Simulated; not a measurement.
A run of the program is set up as follows.

Contents of input.yaml:

```yaml
crystal:
  lattice:
    - [-2.16576158, 2.16576158, 4.90647987]
    - [2.16576158, -2.16576158, 4.90647987]
    - [2.16576158, 2.16576158, -4.90647987]
  atoms:
    - { symbol: Eu, position: [0.00163299, 0.00163299, 0.0], spin: 7.0 }
    - { symbol: Ge, position: [0.58318451, 0.58318451, 0.0] }
    - { symbol: Ge, position: [0.74737291, 0.24737291, 0.5] }
    - { symbol: Ge, position: [0.24737291, 0.74737291, 0.5] }
    - { symbol: Ni, position: [0.34593768, 0.34593768, 0.0], spin: 1.0 }
hamiltonian:
  xc: pbe
  pseudopotentials: { kind: paw }
magnetization:
  spin_polarized: true
kpoints:
  mp_grid: { grid: [9, 9, 9] }
scf:
  occupations: { method: fermi_dirac, width: 0.05 }
output:
  forces: true
  stress: true
  eigenvalues: true
relax:
  f_tol: 0.01
  max_steps: 40
  cell: { stress_tol: 0.05 }
```

Potentials or basis: built-in PAW.

Launch:

```bash
$ dft run input.yaml --threads 2 --pin off --max-ram 5632MiB --backend cpu --events-out ev --progress --plain --runs-dir out
```

Question: Estimate the band gap on the k mesh.

Answer: None (metal or under the smearing width).

Question: What does it give for the site moments?

Answer: Eu +6.69; Ge -0.01; Ni -0.02 μB.

Question: Predict the absolute moment.

Answer: 6.98 μB per cell.

Question: Estimate the relaxed volume.

Answer: 18.81 Å³/atom.

Final structure:
```
Eu Ge Ni
1.0
    -2.18077    2.18077    4.94442
     2.18077   -2.18077    4.94442
     2.18077    2.18077   -4.94442
Eu Ge Ni
1 3 1
Direct
  0.00272 0.00272 0.00000
  0.58187 0.58187 0.00000
  0.74756 0.24756 0.50000
  0.24756 0.74756 0.50000
  0.34578 0.34578 0.00000
```

Caveat: spin-orbit coupling is left out, which moves the levels of the heavy elements; without U or exact exchange the f levels are misplaced, which can close gaps and shift moments and volumes. The state reached can hang on the start; a lower one may exist.

The PBE cell relaxation behind this (5 atoms in its input) took 2.5 min on 2 threads of Intel Xeon 6975P-C (Granite Rapids), with a peak memory of 0.85 GiB. The host was shared, so the time is rough. The program was a development build.
